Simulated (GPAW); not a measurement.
Input of a GPAW 26.7.0 run:

run.py

```python
from ase import Atoms
from ase.eos import EquationOfState
from ase.io import Trajectory
from ase.units import GPa
from ase.parallel import parprint
from gpaw import GPAW, PW

atoms = Atoms(['Ba', 'Ti', 'O', 'O', 'O'],
              cell=[[3.9855, 0.0, 0.0],
                    [0.0, 2.8369, 2.84515],
                    [0.0, -2.8369, 2.84515]],
              scaled_positions=[[0.0, 0.0, 0.0],
                                [0.5, 0.5124, 0.5124],
                                [0.5, 0.99184, 0.50524],
                                [0.5, 0.50524, 0.99184],
                                [0.0, 0.4874, 0.4874]],
              pbc=True)

traj = Trajectory('eos.traj', 'w')
volumes, energies = [], []
for x in [0.94, 0.96, 0.98, 1.0, 1.02, 1.04, 1.06]:
    a = atoms.copy()
    a.set_cell(atoms.cell * x**(1 / 3), scale_atoms=True)
    calc = GPAW(mode=PW(800),
                xc='MGGA_X_R2SCAN+MGGA_C_R2SCAN',
                kpts={'size': (5, 5, 5), 'gamma': True},
                occupations={'name': 'fermi-dirac', 'width': 0.05},
                nbands=36,
                convergence={'density': 1e-05, 'energy': 1e-05},
                maxiter=150,
                txt=f'eos-{x:.2f}.txt')
    a.calc = calc
    energies.append(a.get_potential_energy(force_consistent=True))
    volumes.append(a.get_volume())
    p = -a.get_stress()[:3].mean() / GPa
    calc.write(f'eos-{x:.2f}.gpw')
    traj.write(a)
    parprint(f'{x:.2f} {volumes[-1]:10.4f} A^3 {energies[-1]:14.6f} eV {p:9.3f} GPa', flush=True)

v0, e0, B = EquationOfState(volumes, energies, eos='birchmurnaghan').fit()
parprint(f'V0 = {v0:.4f} A^3, E0 = {e0:.6f} eV, B0 = {B / GPa:.2f} GPa')
```

Potentials or basis: GPAW PAW data sets (gpaw-data 1.2.1), pw.

Launch:

```bash
$ OMP_NUM_THREADS=1 mpirun -n 4 gpaw python run.py
```

(1) Estimate the equilibrium volume.

(2) Predict the bulk modulus at fixed shape and positions.

Results:

(1) 12.93 Å³/atom (rough: see the caveat).

(2) 177 GPa (rough).

Caveat: the cell was scaled at fixed shape and fractional positions, which overstates the stiffness of a crystal with free parameters, most of all of layers and chains; the PAW data sets were made with another functional, which shifts forces and pressure a little.

Time and hardware: the r2SCAN equation of state behind this (5 atoms in its input) needed 7.6 min on 4 MPI ranks of Arm Neoverse V1. The host was shared, so the time is rough.
